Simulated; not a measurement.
## Zone-centre phonons of CdAg: input and output

Method: DFT PBEsol, scalar-relativistic, plane waves, PAW.

Launched with:
```bash
dft run input.yaml --threads 1 --pin off --max-ram 3072MiB --backend cpu --events-out ev --progress --plain --runs-dir out
```

Input (bare energies are in eV):
```yaml
crystal:
  lattice:
    - [3.309919409, 0.0, 0.0]
    - [0.0, 3.309919409, 0.0]
    - [0.0, 0.0, 3.309919409]
  atoms:
    - { symbol: Cd, position: [0.5, 0.5, 0.5] }
    - { symbol: Ag, position: [0.0, 0.0, 0.0] }
basis:
  ecutwfc: 420
kpoints:
  mp_grid: { grid: [12, 12, 12] }
hamiltonian:
  xc: pbesol
scf:
  occupations: { method: fermi_dirac, width: 0.15 }
output:
  eigenvalues: true
phonons:
  method: dfpt
  eigenvectors: true
```

Results section of the output:
```
--- Phonons (Γ-DFPT): 2 representative perturbations + reference, on 196 of 1728 k-points (Σ response iterations 6) ---
  k mesh reduced under 8 symmetry operations, with k and −k counted as one. Each operation leaves every solved perturbation unchanged. A smaller set is not used because it would not reduce the number of displacements ...
  ASR residual: 2.633e-4 → 0.000e0 eV/Å²; symmetrization residual: 2.842e-6 eV/Å²
  ASR residual per site (eV/Å²): 2.06e-4 2.63e-4
  Γ frequencies (cm⁻¹): 0.00 0.00 0.00 137.06 137.06 137.06
  non-analytic LO–TO correction: not included (Born effective charges unavailable; polar crystals: no LO–TO splitting at Γ)
```

The run took 37 s on 1 thread of Arm Neoverse V2, on a shared host, peak memory 0.71 GiB.

In a metal, frequencies and elastic constants depend on the k mesh and the smearing, soft modes and shear constants most.